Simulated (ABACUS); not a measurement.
# Si (Fd-3m) in ABACUS: a series of runs

The runs below take Si through band structure, equation of state, with PBE, HLE16.

Everything below comes from runs of ABACUS 3.10.1. Logs are shortened: lines on timing, memory, paths and dates and some standing lists are left out, and cuts for length are marked.

## 1. The crystal as given

The structure is cubic, space group Fd-3m (No. 227). The conventional cell has a = 5.444 Å, b = 5.444 Å, c = 5.444 Å, α = 90.00°, β = 90.00°, γ = 90.00°. Around Si (site symmetry -43m) lie 4 Si at 2.36 Å.

## 2. Band structure, PBE

Contents of INPUT:

```
INPUT_PARAMETERS
suffix              Si
calculation         nscf
basis_type          lcao
pseudo_dir          ./
orbital_dir         ./
symmetry            -1
dft_functional      pbe
ecutwfc             100.0
pseudo_rcut         7
nspin               1
nbands              8
ks_solver           genelpa
smearing_method     fd
smearing_sigma      0.00367493
scf_thr             1e-07
scf_nmax            100
mixing_type         broyden
mixing_beta         0.7
init_chg            file
out_band            1
```

Contents of STRU:

```
ATOMIC_SPECIES
Si 28.0850 Si_ONCV_PBE-1.2.upf

NUMERICAL_ORBITAL
Si_confined-atom_7au_1s1p.orb

LATTICE_CONSTANT
1.8897261246

LATTICE_VECTORS
0.0000000000 2.7218511865 2.7218511865
2.7218511865 0.0000000000 2.7218511865
2.7218511865 2.7218511865 0.0000000000

ATOMIC_POSITIONS
Cartesian

Si
0.0
2
2.7218511865 2.7218511865 2.7218511865 1 1 1
4.0827767798 4.0827767798 4.0827767798 1 1 1
```

Contents of KPT:

```
K_POINTS
12
Line
0.00000000 0.00000000 0.00000000 10 // G
0.50000000 0.00000000 0.50000000 10 // X
0.50000000 0.25000000 0.75000000 10 // W
0.37500000 0.37500000 0.75000000 10 // K
0.00000000 0.00000000 0.00000000 10 // G
0.50000000 0.50000000 0.50000000 10 // L
0.62500000 0.25000000 0.62500000 10 // U
0.50000000 0.25000000 0.75000000 10 // W
0.50000000 0.50000000 0.50000000 10 // L
0.37500000 0.37500000 0.75000000 1 // K
0.62500000 0.25000000 0.62500000 10 // U
0.50000000 0.00000000 0.50000000 1 // X
```

Potentials or basis: SG15 ONCV 1.2 PBE, SZ LCAO (the cutoffs set its grid).

On the command line:

```bash
$ OMP_NUM_THREADS=1 mpirun -np 4 abacus > log
```

running log:

```text
ABACUS v3.10.1

               Atomic-orbital Based Ab-initio Computation at UStc

 ------------------------------------------------------------------------------------

 READING GENERAL INFORMATION
                           global_out_dir = OUT.Si/
                           global_in_card = INPUT
                               pseudo_dir = ./
                              orbital_dir = ./
                                    DSIZE = 4
                                    GSIZE = 1

 READING UNITCELL INFORMATION
                                    ntype = 1
                  lattice constant (Bohr) = 1.88973
              lattice constant (Angstrom) = 1

 READING ATOM TYPE 1
                               atom label = Si
                      L=0, number of zeta = 1
                      L=1, number of zeta = 1
             number of atom for this type = 2

                        TOTAL ATOM NUMBER = 2
CARTESIAN COORDINATES ( UNIT =       1.889726124600 Bohr ).
    atom                   x                   y                   z     mag                  vx                  vy                  vz
tauc_Si1            2.7218511865        2.7218511865        2.7218511865  0.0000        0.0000000000        0.0000000000        0.0000000000
tauc_Si2            4.0827767798        4.0827767798        4.0827767798  0.0000        0.0000000000        0.0000000000        0.0000000000

                          Volume (Bohr^3) = 272.157
                             Volume (A^3) = 40.3295

 Lattice vectors: (Cartesian coordinate: in unit of a_0)
                   +0            +2.72185            +2.72185
             +2.72185                  +0            +2.72185
             +2.72185            +2.72185                  +0
 Reciprocal vectors: (Cartesian coordinate: in unit of 2 pi/a_0)
            -0.183699           +0.183699           +0.183699
            +0.183699           -0.183699           +0.183699
            +0.183699           +0.183699           -0.183699
 The esolver type has been set to : ksdft_lcao

                PAO radial cut off (Bohr) = 7

 Read in pseudopotential file is Si_ONCV_PBE-1.2.upf
                     pseudopotential type = NC
          exchange-correlation functional = PBE
                 nonlocal core correction = 0
                        valence electrons = 4
                                     lmax = 1
                           number of zeta = 0
                     number of projectors = 4
                           L of projector = 0
                           L of projector = 0
                           L of projector = 1
                           L of projector = 1
     initial pseudo atomic orbital number = 0

 SETUP THE ELECTRONS NUMBER
            electron number of element Si = 4
      total electron number of element Si = 8
            AUTOSET number of electrons:  = 8
                           occupied bands = 4
                                   NLOCAL = 8
                                   NBANDS = 8
                                   NBANDS = 8
                                   NLOCAL = 8

 SETUP THE PLANE WAVE BASIS
 energy cutoff for charge/potential (unit:Ry) = 400
            fft grid for charge/potential = [ 48, 48, 48 ]
                        fft grid division = [ 4, 4, 4 ]
        big fft grid for charge/potential = [ 12, 12, 12 ]
                                     nbxx = 432
                                     nrxx = 27648

 SETUP PLANE WAVES FOR CHARGE/POTENTIAL
                    number of plane waves = 36685
                         number of sticks = 1459

 PARALLEL PW FOR CHARGE/POTENTIAL
     PROC   COLUMNS(POT)             PW
        1            365           9172
        2            365           9172
        3            364           9170
        4            365           9171
 --------------- sum -------------------
        4           1459          36685
                            number of |g| = 358
                                  max |g| = 36.1748
                                  min |g| = 0
[... 57 lines left out ...]
   longest nonlocal projector rcut (Bohr) = 3.64
                     search radius (Bohr) = 21.3
              searching radius is (Bohr)) = 21.3
         searching radius unit is (Bohr)) = 1.89
                         PeriodicBoundary = 1
                        Radius(unit:lat0) = 11.3
                                   glayer = [ 5, 5, 5 ]
                             glayer_minus = [ 4, 4, 4 ]

Find the coordinate range of the input atom(unit:lat0).
                                  min_tau = [ -19.1, -19.1, -19.1 ]
                                  max_tau = [ 25.9, 25.9, 25.9 ]
                                BoxNumber = [ 9, 9, 9 ]

 SETUP EXTENDED REAL SPACE GRID FOR GRID INTEGRATION
                          real space grid = [ 48, 48, 48 ]
                 big cell numbers in grid = [ 12, 12, 12 ]
             meshcell numbers in big cell = [ 4, 4, 4 ]
                        extended fft grid = [ 15, 15, 15 ]
                dimension of extened grid = [ 43, 43, 43 ]
                            UnitCellTotal = 125
              Atom number in sub-FFT-grid = 2
    Local orbitals number in sub-FFT-grid = 8
                                ParaV.nnr = 1320
                                 init_chg = file
 try to read charge from file
 Read in the charge density: OUT.Si//Si-CHARGE-DENSITY.restart

 LCAO ALGORITHM --------------- ION=   1  ELEC=   1--------------------------------
[... levels at 102 k points of this process ...]

 Density error is 0.00000000000
----------------------------------------------------------
     Energy           Rydberg                 eV
----------------------------------------------------------
 E_KohnSham     -15.6488764197       -212.9138866056
 E_KS(sigma->0) -15.6488764197       -212.9138866054
 E_Harris       -15.6488764197       -212.9138866056
 E_band         0.5642034661         7.6763819710
 E_one_elec     4.9404663872         67.2184936439
 E_Hartree      0.8765130405         11.9255717216
 E_xc           -4.7091968272        -64.0719098536
 E_Ewald        -16.7566590201       -227.9860421171
 E_entropy(-TS) -0.0000000000        -0.0000000004
 E_descf        0.0000000000         0.0000000000
 E_exx          0.0000000000         0.0000000000
 E_Fermi        0.5382518243         7.3232917695
----------------------------------------------------------

 charge density convergence is achieved
 final etot is -212.91388661 eV
 EFERMI = 7.3232917695 eV

 STATE ENERGY(eV) AND OCCUPATIONS    NSPIN == 1
 1/102 kpoint (Cartesian) = 0.0000 0.0000 0.0000 (1160 pws)
       1       -6.00039      0.0196078
       2        6.30933      0.0196078
       3        6.30933      0.0196078
       4        6.30933      0.0196078
       5        9.18276    1.38457e-18
       6        9.18276    1.38457e-18
       7        9.18276    1.38457e-18
       8        9.44427    7.41054e-21

 2/102 kpoint (Cartesian) = 0.0000 0.018370 0.0000 (1151 pws)
       1       -5.95618      0.0196078
       2        5.97477      0.0196078
       3        6.10072      0.0196078
       4        6.10072      0.0196078
       5        9.12188    4.67871e-18
       6        9.48150    3.51948e-21
       7        9.48150    3.51948e-21
       8        9.76997    1.09855e-23

 3/102 kpoint (Cartesian) = 0.0000 0.036740 0.0000 (1154 pws)
       1       -5.82379      0.0196078
       2        5.22688      0.0196078
       3        5.63884      0.0196078
       4        5.63884      0.0196078
       5        8.95766    1.24867e-16
       6        10.2108    1.62894e-27
       7        10.2108    1.62894e-27
       8        10.4623    1.06574e-29

 4/102 kpoint (Cartesian) = 0.0000 0.055110 0.0000 (1158 pws)
       1       -5.60407      0.0196078
       2        4.34104      0.0196078
       3        5.12151      0.0196078
       4        5.12151      0.0196078
       5        8.73723    1.02595e-14
       6        11.1630    8.72831e-36
       7        11.1630    8.72831e-36
       8        11.1648    8.42707e-36

 5/102 kpoint (Cartesian) = 0.0000 0.073479 0.0000 (1147 pws)
       1       -5.29846      0.0196078
       2        3.41754      0.0196078
       3        4.63268      0.0196078
       4        4.63268      0.0196078
       5        8.51834    8.17324e-13
       6        11.6685    3.55256e-40
       7        12.2350    4.26672e-45
       8        12.2350    4.26672e-45

 6/102 kpoint (Cartesian) = 0.0000 0.091849 0.0000 (1145 pws)
       1       -4.90910      0.0196078
       2        2.48963      0.0196078
       3        4.20329      0.0196078
       4        4.20329      0.0196078
       5        8.35375    2.19787e-11
       6        11.8514    9.14848e-42
       7        13.3626    6.85263e-55
       8        13.3626    6.85263e-55

[... levels at 96 further k points ...]

 --------------------------------------------
 !FINAL_ETOT_IS -212.9138866055793 eV
 --------------------------------------------

 Output bands in file: OUT.Si/BANDS_1.dat
```

Run time: 1.1 s. Hardware: 4 MPI ranks of AMD EPYC, shared host; peak memory 0.4 GiB.

The run converged, but some of its settings lie outside the range that counts as converged, so its numbers aren't taken as properties of the crystal.

Results:

```
Band gap along the path : 1.97 eV, indirect (least direct gap 2.87 eV)
```

Caveat: the atomic orbitals were generated for these runs and aren't a published set; the density is read from an earlier self-consistent run, whose mesh may be coarse; the basis of atomic orbitals isn't converged, which shifts pressures, moduli and gaps.

## 3. Equation of state, PBE, 18.95 Å³/atom (volume scaled by 0.94)

Contents of INPUT:

```
INPUT_PARAMETERS
suffix              Si
calculation         scf
basis_type          lcao
pseudo_dir          ./
orbital_dir         ./
symmetry            1
dft_functional      pbe
ecutwfc             100
pseudo_rcut         7
nspin               1
nbands              8
ks_solver           genelpa
smearing_method     fd
smearing_sigma      0.00367493
scf_thr             1e-07
scf_nmax            100
mixing_type         broyden
mixing_beta         0.7
cal_force           1
cal_stress          1
out_mul             1
```

Contents of STRU:

```
ATOMIC_SPECIES
Si 28.0850 Si_ONCV_PBE-1.2.upf

NUMERICAL_ORBITAL
Si_confined-atom_7au_1s1p.orb

LATTICE_CONSTANT
1.8897261246

LATTICE_VECTORS
0.0000000000 2.6662876123 2.6662876123
2.6662876123 0.0000000000 2.6662876123
2.6662876123 2.6662876123 0.0000000000

ATOMIC_POSITIONS
Cartesian

Si
0.0
2
2.6662876123 2.6662876123 2.6662876123 1 1 1
3.9994314185 3.9994314185 3.9994314185 1 1 1
```

Contents of KPT:

```
K_POINTS
0
Gamma
7 7 7 0 0 0
```

Potentials or basis: SG15 ONCV 1.2 PBE, SZ LCAO (the cutoffs set its grid).

On the command line:

```bash
$ OMP_NUM_THREADS=1 mpirun -np 4 abacus > log
```

It took 4.3 s on 4 MPI ranks of AMD EPYC, shared host; peak memory 0.4 GiB.

These settings aren't checked as converged: the numbers below hold their error.

What came out:

- Free energy: -212.5606 eV
- Pressure: 17.3 GPa
- Band gap on the k mesh: 1.97 eV, indirect (least direct gap 2.91 eV)

Caveat: the atomic orbitals were generated for these runs and aren't a published set; an odd mesh through Γ misses points on the zone boundary, where band edges often lie; the basis of atomic orbitals isn't converged, which shifts pressures, moduli and gaps.

## 4. Equation of state, PBE, 19.76 Å³/atom (volume scaled by 0.98)

INPUT is that of step 3.

Contents of STRU:

```
ATOMIC_SPECIES
Si 28.0850 Si_ONCV_PBE-1.2.upf

NUMERICAL_ORBITAL
Si_confined-atom_7au_1s1p.orb

LATTICE_CONSTANT
1.8897261246

LATTICE_VECTORS
0.0000000000 2.7035831784 2.7035831784
2.7035831784 0.0000000000 2.7035831784
2.7035831784 2.7035831784 0.0000000000

ATOMIC_POSITIONS
Cartesian

Si
0.0
2
2.7035831784 2.7035831784 2.7035831784 1 1 1
4.0553747676 4.0553747676 4.0553747676 1 1 1
```

KPT is that of step 3.

On the command line:

```bash
$ OMP_NUM_THREADS=1 mpirun -np 4 abacus > log
```

Wall time 4.6 s (4 MPI ranks of AMD EPYC, shared host); peak memory 0.4 GiB.

These settings aren't checked as converged: the numbers below hold their error.

Results:

* Free energy: -212.7078 eV
* Pressure: 12.1 GPa
* Band gap on the k mesh: 1.98 eV, indirect (least direct gap 2.89 eV)

Caveat: the atomic orbitals were generated for these runs and aren't a published set; an odd mesh through Γ misses points on the zone boundary, where band edges often lie; the basis of atomic orbitals isn't converged, which shifts pressures, moduli and gaps.

## 5. Equation of state, PBE, 20.57 Å³/atom (volume scaled by 1.02)

INPUT is that of step 4.

Contents of STRU:

```
ATOMIC_SPECIES
Si 28.0850 Si_ONCV_PBE-1.2.upf

NUMERICAL_ORBITAL
Si_confined-atom_7au_1s1p.orb

LATTICE_CONSTANT
1.8897261246

LATTICE_VECTORS
0.0000000000 2.7398772164 2.7398772164
2.7398772164 0.0000000000 2.7398772164
2.7398772164 2.7398772164 0.0000000000

ATOMIC_POSITIONS
Cartesian

Si
0.0
2
2.7398772164 2.7398772164 2.7398772164 1 1 1
4.1098158246 4.1098158246 4.1098158246 1 1 1
```

KPT is that of step 4.

On the command line:

```bash
$ OMP_NUM_THREADS=1 mpirun -np 4 abacus > log
```

Wall time 4.5 s (4 MPI ranks of AMD EPYC, shared host); peak memory 0.4 GiB.

These settings aren't checked as converged: the numbers below hold their error.

Results:

| Quantity | Value |
| --- | --- |
| Free energy | -212.8080 eV |
| Pressure | 7.9 GPa |
| Band gap on the k mesh | 1.99 eV, indirect (least direct gap 2.86 eV) |

Caveat: the atomic orbitals were generated for these runs and aren't a published set; an odd mesh through Γ misses points on the zone boundary, where band edges often lie; the basis of atomic orbitals isn't converged, which shifts pressures, moduli and gaps.

## 6. Equation of state, PBE, 21.37 Å³/atom (volume scaled by 1.06)

INPUT is that of step 5.

Contents of STRU:

```
ATOMIC_SPECIES
Si 28.0850 Si_ONCV_PBE-1.2.upf

NUMERICAL_ORBITAL
Si_confined-atom_7au_1s1p.orb

LATTICE_CONSTANT
1.8897261246

LATTICE_VECTORS
0.0000000000 2.7752343705 2.7752343705
2.7752343705 0.0000000000 2.7752343705
2.7752343705 2.7752343705 0.0000000000

ATOMIC_POSITIONS
Cartesian

Si
0.0
2
2.7752343705 2.7752343705 2.7752343705 1 1 1
4.1628515558 4.1628515558 4.1628515558 1 1 1
```

KPT is that of step 5.

Potentials or basis: SG15 ONCV 1.2 PBE, SZ LCAO (the cutoffs set its grid).

On the command line:

```bash
$ OMP_NUM_THREADS=1 mpirun -np 4 abacus > log
```

It took 3 s on 4 MPI ranks of AMD EPYC, shared host; peak memory 0.4 GiB.

The run converged, but some of its settings lie outside the range that counts as converged, so its numbers aren't taken as properties of the crystal.

Results:

```
Free energy            : -212.8695 eV
Pressure               : 4.4 GPa
Band gap on the k mesh : 1.99 eV, indirect (least direct gap 2.40 eV)
```

Caveat: the atomic orbitals were generated for these runs and aren't a published set; an odd mesh through Γ misses points on the zone boundary, where band edges often lie; the basis of atomic orbitals isn't converged, which shifts pressures, moduli and gaps.

## 7. Equation of state, PBE

Potentials or basis: SG15 ONCV 1.2 PBE, SZ LCAO (the cutoffs set its grid).

No new run: the results of the series are fitted here.

These settings aren't checked as converged: the numbers below hold their error.

What came out:

* Equilibrium volume: 22.68 Å³/atom (rough: see the caveat)
* Bulk modulus: 65 GPa (rough)

Caveat: the atomic orbitals were generated for these runs and aren't a published set; the minimum lies near or beyond the end of the volumes run; the basis of atomic orbitals isn't converged, which shifts pressures, moduli and gaps.

## 8. Band structure, HLE16

Contents of INPUT:

```
INPUT_PARAMETERS
suffix              Si
calculation         nscf
basis_type          pw
pseudo_dir          ./
symmetry            -1
dft_functional      GGA_XC_HLE16
ecutwfc             36.0
pseudo_rcut         10
nspin               1
nbands              14
ks_solver           dav
smearing_method     fd
smearing_sigma      0.00367493
scf_thr             1e-08
scf_nmax            100
mixing_type         broyden
mixing_beta         0.7
init_chg            file
pw_diag_thr         1e-07
out_band            1
kpar                4
```

Contents of STRU:

```
ATOMIC_SPECIES
Si 28.0850 Si.upf

LATTICE_CONSTANT
1.8897261246

LATTICE_VECTORS
3.8492788600 0.0000000000 0.0000000000
1.9246394300 3.3335732790 0.0000000000
1.9246394300 1.1111910930 3.1429230282

ATOMIC_POSITIONS
Direct

Si
0.0
2
0.5000000000 0.5000000000 0.5000000000 1 1 1
0.7500000000 0.7500000000 0.7500000000 1 1 1
```

Contents of KPT:

```
K_POINTS
12
Line
0.00000000 0.00000000 0.00000000 10 // G
0.50000000 0.00000000 0.50000000 10 // X
0.50000000 0.25000000 0.75000000 10 // W
0.37500000 0.37500000 0.75000000 10 // K
0.00000000 0.00000000 0.00000000 10 // G
0.50000000 0.50000000 0.50000000 10 // L
0.62500000 0.25000000 0.62500000 10 // U
0.50000000 0.25000000 0.75000000 10 // W
0.50000000 0.50000000 0.50000000 10 // L
0.37500000 0.37500000 0.75000000 1 // K
0.62500000 0.25000000 0.62500000 10 // U
0.50000000 0.00000000 0.50000000 1 // X
```

Potentials or basis: PseudoDojo NC SR 0.5 PBE stringent, plane waves.

On the command line:

```bash
$ OMP_NUM_THREADS=1 mpirun -np 4 abacus > log
```

Wall time 2.9 s (4 MPI ranks of Intel Xeon Platinum 8375C at 2.90GHz (Ice Lake), shared host); peak memory 0.36 GiB.

The run converged. Its results:

```
Band gap along the path : 1.32 eV, indirect (least direct gap 2.76 eV)
```

Levels at the corners of the path, in eV from the Fermi level:
```
point  band 1  band 2  band 3  band 4  band 5  band 6  band 7  band 8  band 9
    Γ  -12.39   -0.68   -0.68   -0.68    2.07    2.07    2.07    2.58    7.24
    X   -8.41   -8.41   -3.37   -3.37    0.82    0.82    9.36    9.36   10.59
    W   -8.29   -8.29   -4.14   -4.14    4.25    4.25    4.53    4.53   10.01
    K   -8.86   -7.83   -4.54   -2.97    1.24    3.98    6.87    7.68    7.68
    Γ  -12.39   -0.68   -0.68   -0.68    2.07    2.07    2.07    2.58    7.24
    L  -10.22   -7.33   -1.85   -1.85    1.19    3.02    3.02    8.47   10.12
    U   -8.86   -7.83   -4.54   -2.97    1.24    3.98    6.87    7.68    7.68
    W   -8.29   -8.29   -4.14   -4.14    4.25    4.25    4.53    4.53   10.01
    L  -10.22   -7.33   -1.85   -1.85    1.19    3.02    3.02    8.47   10.12
    K   -8.86   -7.83   -4.54   -2.97    1.24    3.98    6.87    7.68    7.68
    U   -8.86   -7.83   -4.54   -2.97    1.24    3.98    6.87    7.68    7.68
    X   -8.41   -8.41   -3.37   -3.37    0.82    0.82    9.36    9.36   10.59
```

Caveat: the potentials were made for a functional far from this one; the density is read from an earlier self-consistent run, whose mesh may be coarse; the potentials were made for another functional, which shifts forces and pressure.
